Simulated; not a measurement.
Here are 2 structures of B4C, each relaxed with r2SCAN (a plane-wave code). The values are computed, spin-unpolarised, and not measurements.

- database Cm (15 atoms): space group Cm (No. 8), monoclinic; a = 8.753 Å, b = 5.594 Å, c = 5.045 Å, β = 118.8° in the conventional setting, 7.22 Å³ an atom. Around B lie 1 C at 1.66 Å and 5 B at 1.80–1.83 Å; around B lie 5 B at 1.74–1.80 Å and 1 C at 1.76 Å; around B lie 6 B at 1.74–1.83 Å; around B lie 2 C at 1.58–1.73 Å and 4 B at 1.76–1.79 Å; around B lie 1 C at 1.60 Å and 5 B at 1.75–1.80 Å; around B lie 1 C at 1.61 Å and 5 B at 1.75–1.81 Å; around B lie 2 C at 1.61–1.76 Å and 4 B at 1.75–1.80 Å; around B lie 2 C at 1.43 Å (further sites aren't listed).
- database R-3m (15 atoms): it is trigonal, R-3m (No. 166); conventional cell a = 5.633 Å, c = 12.075 Å, 7.37 Å³ an atom. B has 1 C at 1.66 Å and 5 B at 1.75–1.79 Å; B has 6 B at 1.71–1.82 Å; C has 1 C at 1.33 Å and 3 B at 1.66 Å; C has 2 C at 1.33 Å.

Problem. Which is lowest in energy with r2SCAN, and by how much?

Solution. Among these cells the lowest with r2SCAN is database Cm (15 atoms), 78 meV an atom below the next, database R-3m (15 atoms). Other structures, not computed here, could lie lower.

Problem. Does the order change among the functionals that relaxed these cells?

Solution. Not for the lowest cell. PBE agrees on the lowest cell. PBE: database Cm (15 atoms) 0, database R-3m (15 atoms) 70 meV an atom.

Problem. What gaps does HSE06 give on these cells?

Solution. database Cm (15 atoms): 3.80 i (Y₂ → A); database R-3m (15 atoms): 2.52 i ((-0.013, -0.013, 0.323) → (-0.109, -0.109, 0.432)) (eV; d direct, i indirect).

Problem. What gaps does r2SCAN give on these cells?

Solution. database Cm (15 atoms): 3.22 i (Y₂ → A); database R-3m (15 atoms): 1.78 i ((-0.013, -0.013, 0.323) → (-0.109, -0.109, 0.432)) (eV; d direct, i indirect).

Where an edge lies off the special points, it is a point of the mesh or the k point where a search put PBE's edge or least direct gap, reused for the other functionals, whose own edges may lie a little apart.

Coordinates of k points refer to the reciprocal vectors of the primitive cell of the runs.

The meshes of the hybrids are coarse, so their gaps aren't converged to the digits shown.

Time and hardware: 12 timed runs behind this (inputs of 15 atoms) took 13 s to 2.8 min of wall time each (median 18 s), on one NVIDIA H100 GPU, with 2 threads of AMD EPYC 7R13 (Zen 3). Of these: PBE band structure (2 runs), 13 to 15 s each; PBE relaxation (2 runs), 14 to 15 s each; r2SCAN relaxation (2 runs), 16 to 21 s each; r2SCAN single point (2 runs), 16 to 23 s each; HSE06 single point (2 runs), 57 to 83 s each. This isn't a like-for-like benchmark. The hosts were shared, and the program was a development build.
